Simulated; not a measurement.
CdTe under compression and expansion

```xyz
4
Lattice="4.6333 0.0000 0.0000 -2.3166 4.0125 0.0000 0.0000 0.0000 7.6024" Properties=species:S:1:pos:R:3 pbc="T T T"
Cd    0.0000    2.6750    0.0028
Cd    2.3166    1.3375    3.8040
Te    0.0000    2.6750    2.8481
Te    2.3166    1.3375    6.6494
```

Conventional cell: a = 4.633 Å, b = 4.633 Å, c = 7.602 Å, α = 90.00°, β = 90.00°, γ = 120.00°. Around Cd (atom 1) lie 4 Te at 2.84 to 2.85 Å. Te (atom 3) is surrounded by 4 Cd at 2.84 to 2.85 Å.

The cell is the one relaxed in the Materials Project (mp-12779), not relaxed further here; entries there can be hypothetical.

No spin–orbit coupling, which matters for the heavy atoms here.

Methods: DFT, PBE, all-electron LAPW, scalar-relativistic; DFT, PBE, PAW with the program's default frozen-core files, scalar-relativistic.

For LAPW: a Γ-centred 8×8×4 k mesh, Fermi–Dirac smearing of 0.01 eV, basis error target 0.5 meV/atom, no spin polarisation. PAW takes a cutoff of 420 eV at this cell. The runs share mesh, smearing and spin set-up. Plane-wave (PAW) pressures include the program's estimate of the Pulay term.

The cell above is scaled evenly, with fractional coordinates and shape held.

(1) Estimate the equilibrium volume and bulk modulus that LAPW (all electrons) gives for this fixed shape.

## Answers

(1) V0 = 36.28 Å³/atom, B0 = 35 GPa, B0′ = 4.7, from a third-order Birch–Murnaghan fit to these pressures:
```tsv
V/V(cell)	V (Å³/atom)	P, LAPW (GPa)	P, PAW (GPa)	gap on the k mesh, LAPW (eV)	free energy over the lowest listed, PAW (meV/atom)
0.9400	33.214	3.80	3.79	0.89	33.0
0.9600	33.921	2.75	2.74	0.82	18.7
0.9800	34.628	1.82	1.81	0.76	8.7
0.9900	34.981	1.39	1.38	0.72	5.2
1.0000	35.334	0.98	0.97	0.69	2.6
1.0100	35.688	0.60	0.59	0.66	0.9
1.0200	36.041	0.23	0.22	0.63	0.0
1.0400	36.748	-0.44	-0.45	0.57	0.5
1.0600	37.454	-1.03	-1.04	0.52	3.8
```

Time and hardware: 18 timed runs behind this (inputs of 4 atoms) took 9 s to 3.1 min of wall time each (median 60 s), on one thread of Arm Neoverse V1 or Intel Xeon 6975P-C (Granite Rapids), where recorded. Some hosts were shared, and the program was a development build.
